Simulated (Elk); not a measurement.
# An inverse problem

Cell vectors (Å):

```
-1.3740  1.9575  4.1190
 1.3740 -1.9575  4.1190
 1.3740  1.9575 -4.1190
```

| atom | a | b | c |
| --- | --- | --- | --- |
| X | 0.0000 | 0.0000 | 0.0000 |
| Pt | 0.6470 | 0.6470 | 0.0000 |
| Pt | 0.3530 | 0.3530 | 0.0000 |

All numbers below come from LDA, all-electron APW+lo in Elk 11.2.3 with local patches, scalar-relativistic. k mesh 10×10×10, Fermi-Dirac smearing of 0.027 eV, RKmax 7.5, momentum cutoff 8 bohr⁻¹.

Directional Compton profiles J(p) of the electrons in bands (cores left out) of a crystal in the impulse approximation, Kohn-Sham momentum density, no correlation correction, a cell; Cartesian axes as in the cell vectors.

```
Directions : x, y, z
```

```tsv
momentum (bohr⁻¹)	profile first (bohr)
0	17.27
0.25	16.49
0.5	15.05
0.75	13.36
1	11.83
1.25	9.774
1.5	7.505
1.75	5.291
2	4.007
2.25	3.351
2.5	2.74
2.75	2.22
3	1.803
3.25	1.616
3.5	1.506
3.75	1.403
4	1.309
```

Q: All X atoms are one element. Which one was computed?

A: Mo; the crystal is MoPt$_{2}$ (Immm, a database entry that needn't be its stable phase).

Keep in mind: coarse k mesh; no spin-orbit coupling on heavy atoms; this read-out of Elk was held against a second program or published values on a few crystals only; momentum cutoff trims the tails of tight shells; anisotropy of a metal carries mesh noise.

Time and hardware: the Elk run behind this (3 atoms in its input, one SCF iteration) took 5.3 min of wall time on 2 threads of Intel Xeon 6975P-C (Granite Rapids). The command was `OMP_NUM_THREADS=2 elk`. The host was shared with other jobs.
